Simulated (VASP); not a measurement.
Crystal: CrBr2.

```xyz
3
Lattice="3.7447 -1.8311 0.0000 3.7447 1.8311 0.0000 -0.7268 0.0000 6.4659" Properties=species:S:1:pos:R:3 pbc="T T T"
Br    2.0956    0.0000    4.9579
Br    4.6669    0.0000    1.5080
Cr    0.0000    0.0000    0.0000
```

The cell is a database's computed one.

- Program: VASP 6.6.1
- Task: relaxation of cell and atoms
- Functional: PBEsol
- Potentials or basis: VASP PAW PBE potentials, release 64 (Br, Cr_pv)
- Cutoff: 600 eV
- k mesh: 6 × 6 × 3
- Occupations: fermi-dirac, width 0.05 eV
- Spin: collinear spin, ferromagnetic start
- Starting moments: [0.0, 0.0, 3.0] μB

At the start: pressure -2.3 GPa; volume 29.56 Å³/atom.

Question: Where does the relaxation end?

Answer: Over 18 steps the energy falls by 17.1 meV/atom and the volume is 27.13 Å³/atom (-8.2 %); space group C2/m (No. 12, to 0.05 Å); moment 4.00 μB per cell.

The path:
```csv
step,energy change (eV),largest force (eV/Å),pressure (GPa),volume (Å³)
1,0.0000,0.3847,-2.34,88.67
2,-0.0291,0.2927,0.98,83.25
3,-0.0370,0.0826,-0.18,84.88
4,-0.0408,0.0658,-0.14,84.32
5,-0.0484,0.0209,-0.01,82.62
6,-0.0414,0.0639,0.52,79.20
7,-0.0497,0.0139,0.06,81.75
8,-0.0510,0.0290,-0.12,81.77
9,-0.0510,0.0327,-0.18,81.77
10,-0.0509,0.0577,0.22,81.09
11,-0.0513,0.0066,0.05,81.47
12,-0.0513,0.0005,-0.04,81.52
13,-0.0513,0.0031,-0.03,81.50
14,-0.0513,0.0049,-0.02,81.48
15,-0.0513,0.0044,0.01,81.45
16,-0.0514,0.0045,0.02,81.35
17,-0.0514,0.0128,-0.04,81.44
18,-0.0514,0.0069,0.00,81.39
```

Final structure:
```xyz
3
Lattice="3.5356 -1.7994 0.0457 3.5356 1.7994 0.0457 -0.6083 0.0000 6.3892" Properties=species:S:1:pos:R:3 pbc="T T T"
Br    2.0226    0.0000    4.9396
Br    4.4403    0.0000    1.5411
Cr    0.0000    0.0000    0.0000
```

Caveat: the PAW data sets were made with another functional, which shifts forces and pressure a little; this functional lacks dispersion, which binds the layers, so the pressure and a relaxed spacing across them are unreliable.

The PBEsol cell relaxation behind this (3 atoms in its input) needed 14 min of wall time on one MPI rank of Intel Xeon 6975P-C (Granite Rapids). Launch command: `mpirun -np 1 vasp_std > vasp.out`. The host was shared with other jobs, which can slow a run.
